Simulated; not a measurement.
CaO (Fm-3m) from a database of computed structures, relaxed with r2SCAN: the symmetry is Fm-3m (No. 225, cubic); a = 4.795 Å in the conventional setting, 13.78 Å³ an atom. Ca is surrounded by 6 O at 2.40 Å; O is surrounded by 6 Ca at 2.40 Å. One-shot G0W0@PBE in a PAW code on a 6×6×6 mesh (contour deformation, no spin-orbit coupling), from a PBE gap of 3.653 eV over the mesh points (the G0W0 gap is indirect on the mesh); the number N of bands summed and the screening cutoff rise together. No spin polarisation and no zero-point or thermal motion.

```
  N  cutoff (eV)  1000/N  G0W0 gap (eV)
 90          120  11.111          5.776
212          220   4.717          5.956
```

**Question.** Lay a straight line in 1000/N through these rows.

**Answer.** The slope is -0.0282 eV per unit of 1000/N and the intercept 6.089 eV.

**Question.** Predict the gap at N = 383 (300 eV).

**Answer.** 6.089 + (-0.0282) × 2.611 = 6.015 eV; the run gives 6.026 eV, +0.011 eV from the line.

**Question.** With that run's result added, what limit do the last two rows suggest?

**Answer.** Their slope is (6.026 − 5.956)/(2.611 − 4.717) = -0.0332, which meets 1/N = 0 at 6.11 eV, against 6.089 eV from the first line. The slope steepens, so 1/N isn't yet asymptotic and the true limit probably lies higher still; the k mesh isn't extrapolated.

Time and hardware: 3 timed runs behind this (inputs of 2 atoms) took 70 s to 1.7 min of wall time each, on one NVIDIA H100 GPU, with 2 threads of AMD EPYC 7R13 (Zen 3). The hosts were shared, so the times are rough. The program was a development build.
